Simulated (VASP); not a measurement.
# GaS (P6_3/mmc) in VASP: a series of runs, part 2 of 2

VASP 6.6.1.

### Step 3. Relaxation of cell and atoms, PBE+D3(BJ)

This run uses another cell than the first one, of 21.49 Å³/atom, 0.997 times its volume.

File INCAR:

```
PREC = Accurate
ENCUT = 600
EDIFF = 1E-7
ISMEAR = 0
SIGMA = 0.03
LREAL = False
LASPH = True
NELM = 80
ALGO = Normal
ISIF = 3
LWAVE = False
LCHARG = False
GGA = PE
IVDW = 12
IBRION = 2
NSW = 90
EDIFFG = -0.005
KPAR = 2
```

File KPOINTS:

```
regular mesh
0
Gamma
  9 9 2
```

File POSCAR:

```
GaS                                     
1.0
    3.5881281272      0.0000000000      0.0000000000
   -1.7940640636      3.1074101076     -0.0000000000
   -0.0000000000     -0.0000000000     15.4225122027
  Ga              S             
     4     4
Direct
     0.3333333300000021    0.6666666699999979    0.1706235247137972
     0.6666666699999979    0.3333333300000021    0.6706235247137973
     0.3333333300000021    0.6666666699999979    0.3293764752862028
     0.6666666699999979    0.3333333300000021    0.8293764752862027
     0.3333333300000021    0.6666666699999979    0.5999383998023777
     0.6666666699999979    0.3333333300000021    0.0999383998023777
     0.3333333300000021    0.6666666699999979    0.9000616001976223
     0.6666666699999979    0.3333333300000021    0.4000616001976223
```

Potentials or basis: VASP PAW PBE potentials, release 64 (Ga_d, S).

Started as:

```
$ cat potpaw_PBE.64/Ga_d/POTCAR potpaw_PBE.64/S/POTCAR > POTCAR
$ mpirun -np 2 vasp_std > vasp.out
```

OUTCAR:

```text
PREC = Accurate
   ENCUT = 600
   EDIFF = 1E-7
   ISMEAR = 0
   LREAL = False
   LASPH = True
   NELM = 80
   ISIF = 3
   GGA = PE
   IVDW = 12
   IBRION = 2
   NSW = 90
   EDIFFG = -0.005
 IVDW          = 12

 ion  position               nearest neighbor table
   1  0.333  0.667  0.171-   6 2.34   6 2.34   6 2.34   3 2.45
   2  0.667  0.333  0.671-   5 2.34   5 2.34   5 2.34   4 2.45
   3  0.333  0.667  0.329-   8 2.34   8 2.34   8 2.34   1 2.45
   4  0.667  0.333  0.829-   7 2.34   7 2.34   7 2.34   2 2.45
   5  0.333  0.667  0.600-   2 2.34   2 2.34   2 2.34
   6  0.667  0.333  0.100-   1 2.34   1 2.34   1 2.34
   7  0.333  0.667  0.900-   4 2.34   4 2.34   4 2.34
   8  0.667  0.333  0.400-   3 2.34   3 2.34   3 2.34

  LATTYP: Found a hexagonal cell.
 ALAT       =     3.5881281272
 C/A-ratio  =     4.2982055423

  Lattice vectors:

 A1 = (   3.5881281272,   0.0000000000,   0.0000000000)
 A2 = (  -1.7940640636,   3.1074101076,   0.0000000000)
 A3 = (   0.0000000000,   0.0000000000,  15.4225122027)

Analysis of symmetry for initial positions (statically):
[... 255 lines left out ...]
      1     -10.9913      2.00000
      2     -10.9882      2.00000
      3     -10.8608      2.00000
      4     -10.8608      2.00000
      5     -10.8607      2.00000
      6     -10.8607      2.00000
[... 1141 lines left out ...]
     44       8.3824      0.00000
     45       9.0427      0.00000

------------------------ aborting loop because EDIFF is reached ----------------------------------------

 Edisp (eV)   -2.19005

 E8    (eV) :    -0.9106

  FORCE on cell =-STRESS in cart. coord.  units (eV):
  Direction    XX          YY          ZZ          XY          YZ          ZX
  --------------------------------------------------------------------------------------
  -------------------------------------------------------------------------------------
  Total       0.00924     0.00924     0.01273     0.00000     0.00000     0.00000
  in kB       0.08610     0.08610     0.11860     0.00000     0.00000     0.00000
  external pressure =        0.10 kB  Pullay stress =        0.00 kB

 VOLUME and BASIS-vectors are now :
 -----------------------------------------------------------------------------
  energy-cutoff  :      600.00
  volume of cell :      171.97
      direct lattice vectors                 reciprocal lattice vectors
     3.588228098  0.000000000  0.000000000     0.278689083  0.160901217  0.000000000
    -1.794114049  3.107496685  0.000000000     0.000000000  0.321802435  0.000000000
     0.000000000 -0.000000000 15.422715657     0.000000000 -0.000000000  0.064839424

 POSITION                                       TOTAL-FORCE (eV/Angst)
 -----------------------------------------------------------------------------------
     -0.00000      2.07166      2.63152        -0.000000      0.000000      0.002408
      1.79411      1.03583     10.34287         0.000000      0.000000      0.002408
     -0.00000      2.07166      5.07984        -0.000000     -0.000000     -0.002408
      1.79411      1.03583     12.79120         0.000000      0.000000     -0.002408
     -0.00000      2.07166      9.25301         0.000000     -0.000000      0.004858
      1.79411      1.03583      1.54166        -0.000000      0.000000      0.004858
     -0.00000      2.07166     13.88106         0.000000     -0.000000     -0.004858
      1.79411      1.03583      6.16970        -0.000000      0.000000     -0.004858
 -----------------------------------------------------------------------------------
    total drift:                                0.000008     -0.000005      0.000006

  FREE ENERGIE OF THE ION-ELECTRON SYSTEM (eV)
  ---------------------------------------------------
  free  energy   TOTEN  =       -35.3997863283 eV

  energy  without entropy=      -35.3997863283  energy(sigma->0) =      -35.39978633

 reached required accuracy - stopping structural energy minimisation
```

Wall time 2 min (2 MPI ranks of Intel Xeon 6975P-C (Granite Rapids), shared host); peak memory 0.45 GiB.

What came out:

* Free energy: -35.3998 eV
* Energy gained by relaxing: 0.0 meV/atom
* Ionic steps: 2
* Pressure after relaxing: 0.0 GPa
* Largest force after relaxing: 0.005 eV/Å
* Band gap on the k mesh: 1.57 eV, indirect (least direct gap 1.67 eV)
* Dispersion energy per atom: -0.274 eV

Forces in eV/Å, atoms in the order of the input:
```
Ga   0.000  0.000  0.002
Ga   0.000  0.000  0.002
Ga   0.000  0.000 -0.002
Ga   0.000  0.000 -0.002
S    0.000  0.000  0.005
S    0.000  0.000  0.005
S    0.000  0.000 -0.005
S    0.000  0.000 -0.005
```

Final structure:
```yaml
crystal:
  lattice:
    - [3.58823, 0.00000, 0.00000]
    - [-1.79411, 3.10750, 0.00000]
    - [0.00000, 0.00000, 15.42272]
  atoms:
    - { symbol: Ga, position: [0.33333, 0.66667, 0.17063] }
    - { symbol: Ga, position: [0.66667, 0.33333, 0.67063] }
    - { symbol: Ga, position: [0.33333, 0.66667, 0.32937] }
    - { symbol: Ga, position: [0.66667, 0.33333, 0.82937] }
    - { symbol: S, position: [0.33333, 0.66667, 0.59996] }
    - { symbol: S, position: [0.66667, 0.33333, 0.09996] }
    - { symbol: S, position: [0.33333, 0.66667, 0.90004] }
    - { symbol: S, position: [0.66667, 0.33333, 0.40004] }
```

Caveat: an odd mesh through Γ misses points on the zone boundary, where band edges often lie.
